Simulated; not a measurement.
# TlI: a single-point run

The task is a single-point run on TlI. The structure is shown as the input types it.

Method: DFT, r2SCAN, PAW with the program's default frozen-core files, scalar-relativistic (as first typed).

### 1 The system as given

It takes space group Pm-3m (No. 221, cubic). The conventional cell has a = 4.198 Å, b = 4.198 Å, c = 4.198 Å, α = 90.00°, β = 90.00°, γ = 90.00°. Around Tl (site symmetry m-3m) lie 8 I at 3.64 Å. I (site symmetry m-3m) has 8 Tl at 3.64 Å in its first shell of neighbours.

Coordinates:

```cif
data_structure
_symmetry_space_group_name_H-M 'Pm-3m'
_symmetry_Int_Tables_number 221
_cell_length_a 4.1980
_cell_length_b 4.1980
_cell_length_c 4.1980
_cell_angle_alpha 90.000
_cell_angle_beta 90.000
_cell_angle_gamma 90.000
_cell_volume 73.98
loop_
_atom_site_label
_atom_site_type_symbol
_atom_site_symmetry_multiplicity
_atom_site_Wyckoff_symbol
_atom_site_fract_x
_atom_site_fract_y
_atom_site_fract_z
_atom_site_occupancy
Tl1 Tl 1 a 0.00000 0.00000 0.00000 1
I1 I 1 b 0.50000 0.50000 0.50000 1
```

### 2 The run

File input.yaml:

```yaml
crystal:
  lattice:
    - [4.198, 0.0, 0.0]
    - [0.0, 4.198, 0.0]
    - [0.0, 0.0, 4.198]
  atoms:
    - { symbol: Tl, position: [0.0, 0.0, 0.0] }
    - { symbol: I, position: [0.5, 0.5, 0.5] }
kpoints:
  mp_grid: { grid: [6, 6, 6] }
  band_path:
    path:
      - [0.0, 0.0, 0.0]
      - [0.0, 0.5, 0.0]
      - [0.5, 0.5, 0.0]
      - [0.0, 0.0, 0.0]
      - [0.5, 0.5, 0.5]
      - [0.0, 0.5, 0.0]
      - [0.5, 0.5, 0.5]
      - [0.5, 0.5, 0.0]
    npoints: 5
scf:
  occupations: { method: fixed }
  max_iter: 60
hamiltonian:
  xc: r2scan
  pseudopotentials: { kind: paw }
output:
  forces: true
  stress: true
  eigenvalues: true
  efg: { contact_densities: true }
```

Command:

```bash
> dft run input.yaml --threads 1 --pin off --max-ram 2048MiB --backend cpu --events-out ev --progress --plain --runs-dir out
```

Q: Will this input give a usable result? If not, why, and what should change?

This run ends as converged, with warnings (gradients without spin orbit). That alone doesn't make the input a sound one.

Fixed occupations are right only where a gap separates filled from empty bands at every k-point. This system has one (1.96 eV on the mesh), so they are sound here.

The occupations need no remedy; a run with other occupations serves as a check.

Cost: of two timed runs behind this (inputs of 2 atoms), the shorter took 7.1 s of wall time and the longer 11 s, on one thread of Intel Xeon Platinum 8488C (Sapphire Rapids). The hosts were shared, and the program was a development build.
